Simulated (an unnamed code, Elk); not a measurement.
## PbSe: the valence top measured from core levels

```yaml
crystal:
  lattice:
    - [0.00000, 3.06215, 3.06215]
    - [3.06215, 0.00000, 3.06215]
    - [3.06215, 3.06215, 0.00000]
  atoms:
    - { symbol: Pb, position: [0.00000, 0.00000, 0.00000] }
    - { symbol: Se, position: [0.50000, 0.50000, 0.50000] }
```

Atom numbers follow the list: Pb1, Se2.

The cell is COD entry 9008695, as deposited and not checked against the literature; nothing was relaxed.

Theory: DFT, PBE, all-electron APW+lo, Dirac cores, scalar-relativistic bands in Elk 11.2.3 with local patches.

Numerical set-up: a Γ-centred 8×8×8 k mesh, Fermi–Dirac smearing of 0.0136 eV, R·Kmax = 8 on the mean sphere radius, lmax = 10, no spin polarisation; the unnamed code's LAPW agrees with Elk's plain run of this crystal within 0.15 eV in the gap (where the two part, Elk's levels and gaps are left out).

The cell is scaled evenly. Fractional coordinates are held (clamped ions).

Sphere radii are held at Pb 2.80, Se 2.40 bohr; cores are solved by the Dirac equation on point nuclei.

Only quantities that a quadratic follows smoothly over the whole series are listed; rougher ones are left out.

```csv
ln(V/Vcell),Pb 5p3/2 below the valence top (eV),Se 3p3/2 below the valence top (eV)
-0.0619,75.631,145.448
-0.0513,75.600,145.390
-0.0408,75.571,145.333
-0.0202,75.518,145.227
-0.0101,75.493,145.176
0.0000,75.470,145.127
0.0100,75.449,145.079
0.0392,75.393,144.944
0.0488,75.376,144.903
0.0583,75.361,144.862
```

Task: Fit the series: how does the valence top move against each core level?

Result: Least-squares fits y = p0 + p1 x + p2 x² to the rows give Pb 5p3/2 below the valence top (eV): p1 = -2.22, p2 = 6; Se 3p3/2 below the valence top (eV): p1 = -4.85, p2 = 5.4. Were the core levels fixed on an absolute scale, p1 would be the deformation potential of the valence top; they shift too, and differently on each atom.

Task: One run, at ln(V/Vcell) = 0.0198, is withheld. Predict its row.

Result: The fits give 75.429, 145.033; the run gave 75.429, 145.033.

Wall times with 2 atoms in the input: unnamed code, 51 s, on one thread of Arm Neoverse N1 (where recorded). The unnamed code was a development build.
